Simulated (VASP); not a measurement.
# InAs (P6_3mc) in VASP: notebook, part 2 of 2

VASP 6.6.1. Earlier steps stand in the parts before.

### 5 Relaxation of cell and atoms, optB88-vdW

Contents of INCAR:

```
AGGAC    = 0.0          
ALGO     = Fast           # electronic algorithm
EDIFF    = 1E-7           # SCF threshold, eV
EDIFFG   = -0.005         # ionic threshold
ENCUT    = 600            # plane-wave cutoff, eV
GGA      = BO             # functional
IBRION   = 2              # ionic algorithm
ISIF     = 3              # what is computed and relaxed
ISMEAR   = -1             # smearing method
LASPH    = T              # aspherical terms in the spheres
LCHARG   = F              # write CHGCAR
LREAL    = F              # projectors in reciprocal space
LUSE_VDW = T            
LWAVE    = F              # write WAVECAR
NELM     = 100            # most SCF steps
NSW      = 40             # ionic steps
PARAM1   = 0.1833333333 
PARAM2   = 0.22         
PREC     = Accurate       # precision mode
SIGMA    = 0.05           # smearing width, eV
```

Contents of KPOINTS:

```
k-points
0
Gamma
  7 7 4
```

Contents of POSCAR:

```
InAs
1.0
    4.3113997005      0.0000000000      0.0000000000
   -2.1556998503      3.7337816665      0.0000000000
    0.0000000000      0.0000000000      7.0887855800
In As
2 2
Direct
    0.3333333333      0.6666666667      0.0005881400
    0.6666666667      0.3333333333      0.5005881400
    0.3333333333      0.6666666667      0.3749118600
    0.6666666667      0.3333333333      0.8749118600
```

On the command line:

```bash
> cat potpaw_PBE.64/In_d/POTCAR potpaw_PBE.64/As/POTCAR > POTCAR
> mpirun -np 1 vasp_std > vasp.out
```

It took 18 min on 1 thread of Intel Xeon Platinum 8488C (Sapphire Rapids), shared host; peak memory 0.69 GiB.

The run converged. Its results:

| Quantity | Value |
| --- | --- |
| Free energy | -5.6933 eV |
| Relaxed volume | 29.50 Å³/atom |
| Relaxed cell | a = 4.358 Å, b = 4.358 Å, c = 7.174 Å, α = 90.00°, β = 90.00°, γ = 120.00° |
| Space group after relaxing (to 0.05 Å) | P6_3mc (No. 186) |
| Energy gained by relaxing | 5.4 meV/atom |
| Ionic steps | 7 |
| Pressure after relaxing | 0.0 GPa |
| Largest force after relaxing | 0.003 eV/Å |
| Band gap on the k mesh | none (metal or under the smearing width) |

Forces in eV/Å, atoms in the order of the input:
```
In   0.000  0.000  0.003
In   0.000  0.000  0.003
As   0.000  0.000 -0.003
As   0.000  0.000 -0.003
```

The path:
| step | energy change (eV) | largest force (eV/Å) | pressure (GPa) | volume (Å³) |
| --- | --- | --- | --- | --- |
| 1 | 0.0000 | 0.0192 | 1.83 | 114.11 |
| 2 | -0.0185 | 0.0007 | -0.60 | 119.59 |
| 3 | -0.0215 | 0.0046 | -0.03 | 118.03 |
| 4 | -0.0215 | 0.0049 | 0.05 | 117.95 |
| 5 | -0.0215 | 0.0042 | 0.04 | 117.95 |
| 6 | -0.0215 | 0.0053 | 0.04 | 117.96 |
| 7 | -0.0215 | 0.0033 | 0.00 | 118.01 |

Final structure:
```yaml
crystal:
  lattice:
    - [4.35824, 0.00000, 0.00000]
    - [-2.17912, 3.77435, 0.00000]
    - [0.00000, 0.00000, 7.17415]
  atoms:
    - { symbol: In, position: [0.33333, 0.66667, 0.00076] }
    - { symbol: In, position: [0.66667, 0.33333, 0.50076] }
    - { symbol: As, position: [0.33333, 0.66667, 0.37474] }
    - { symbol: As, position: [0.66667, 0.33333, 0.87474] }
```

Levels at points of the mesh, in eV from the Fermi level:
```
           k point  band 16  band 17  band 18  band 19  band 20  band 21
(0.00, 0.00, 0.00)    -0.70    -0.13    -0.02    -0.02     0.52     3.66
(0.00, 0.00, 0.50)    -0.55    -0.55    -0.55     1.02     1.02     4.29
```

Caveat: the PAW data sets were made with another functional, which shifts forces and pressure a little; this crystal is a semiconductor, whose small gap the functional closes, so the metal is an error of the method.

### 6 Relaxation of cell and atoms, BEEF-vdW

Contents of INCAR:

```
PREC = Accurate
ENCUT = 600
EDIFF = 1E-6
ISMEAR = -1
SIGMA = 0.05
LREAL = False
LASPH = True
NELM = 100
ALGO = Fast
ISIF = 3
LWAVE = False
LCHARG = False
GGA = BF
LUSE_VDW = True
ZAB_VDW = -1.8867
IBRION = 2
NSW = 60
EDIFFG = -0.01
```

Contents of KPOINTS:

```
regular mesh
0
Gamma
  7 7 4
```

POSCAR is that of step 5.

Potentials or basis: VASP PAW PBE potentials, release 64 (In_d, As).

On the command line:

```bash
> cat potpaw_PBE.64/In_d/POTCAR potpaw_PBE.64/As/POTCAR > POTCAR
> mpirun -np 1 vasp_std > vasp.out
```

It took 17 min on 1 thread of Intel Xeon Platinum 8488C (Sapphire Rapids), shared host; peak memory 0.69 GiB.

Results (log left out):

```yaml
Free_energy: -5.7303 eV
Relaxed_volume: 30.27 Å³/atom
Relaxed_cell: a = 4.397 Å, b = 4.397 Å, c = 7.233 Å, α = 90.00°, β = 90.00°, γ = 120.00°
Space_group_after_relaxing_to_0.05_Å: P6_3mc (No. 186)
Energy_gained_by_relaxing: 15.9 meV/atom
Ionic_steps: 9
Pressure_after_relaxing: 0.0 GPa
Band_gap_on_the_k_mesh: none (metal or under the smearing width)
```

Step by step:
| step | energy change (eV) | largest force (eV/Å) | pressure (GPa) | volume (Å³) |
| --- | --- | --- | --- | --- |
| 1 | 0.0000 | 0.0204 | 3.11 | 114.11 |
| 2 | -0.0577 | 0.0076 | -2.03 | 123.50 |
| 3 | -0.0635 | 0.0016 | 0.08 | 120.77 |
| 4 | -0.0636 | 0.0005 | 0.06 | 120.90 |
| 5 | -0.0635 | 0.0018 | -0.18 | 121.43 |
| 6 | -0.0636 | 0.0004 | 0.06 | 121.04 |
| 7 | -0.0636 | 0.0017 | -0.08 | 121.24 |
| 8 | -0.0636 | 0.0038 | 0.10 | 121.00 |
| 9 | -0.0636 | 0.0004 | -0.02 | 121.09 |

Final structure:
```cif
data_structure
_symmetry_space_group_name_H-M 'P 1'
_symmetry_Int_Tables_number 1
_cell_length_a 4.3968
_cell_length_b 4.3968
_cell_length_c 7.2331
_cell_angle_alpha 90.000
_cell_angle_beta 90.000
_cell_angle_gamma 120.000
_cell_volume 121.09
loop_
_atom_site_label
_atom_site_type_symbol
_atom_site_fract_x
_atom_site_fract_y
_atom_site_fract_z
_atom_site_occupancy
In1 In 0.33333 0.66667 0.00069 1
In2 In 0.66667 0.33333 0.50069 1
As1 As 0.33333 0.66667 0.37481 1
As2 As 0.66667 0.33333 0.87481 1
```

Levels at points of the mesh, in eV from the Fermi level:
| k point | band 16 | band 17 | band 18 | band 19 | band 20 | band 21 |
| --- | --- | --- | --- | --- | --- | --- |
| (0.00, 0.00, 0.00) | -0.67 | -0.13 | -0.03 | -0.03 | 0.60 | 3.73 |
| (0.00, 0.00, 0.50) | -0.52 | -0.52 | -0.52 | 1.08 | 1.08 | 4.34 |

Caveat: the PAW data sets were made with another functional, which shifts forces and pressure a little; this crystal is a semiconductor, whose small gap the functional closes, so the metal is an error of the method.

### 7 The runs side by side

```csv
task,level,potentials or basis,cell,cutoff (eV),smearing,gap on the mesh (eV),pressure (GPa),relaxed volume (Å³/atom),largest force (eV/Å)
electron localisation function,LDA,"VASP PAW LDA potentials, release 64 (In_d, As)",as given,520,gaussian 0.02 eV,none,-2.2,-,-
single point,PBE,"VASP PAW PBE potentials, release 64 (In_d, As)",as given,520,gaussian 0.03 eV,none,2.0,-,0.01
single point,PBE,"VASP PAW PBE potentials, release 64 (In_d, As)",as given,520,gaussian 0.013 eV,none,2.0,-,0.01
relaxation of cell and atoms,optB88-vdW,"VASP PAW PBE potentials, release 64 (In_d, As)",relaxed,600,fermi-dirac 0.05 eV,none,0.0,29.50,-
relaxation of cell and atoms,BEEF-vdW,"VASP PAW PBE potentials, release 64 (In_d, As)",relaxed,600,fermi-dirac 0.05 eV,none,0.0,30.27,-
```

Alike in all rows: no spin polarisation; k mesh 7 × 7 × 4.

Caveats: this crystal is a semiconductor, whose small gap the functional closes, so the metal is an error of the method; the PAW data sets were made with another functional, which shifts forces and pressure a little (some runs).

Total energies depend on the potentials used, so only differences within one code and one set of settings carry meaning.
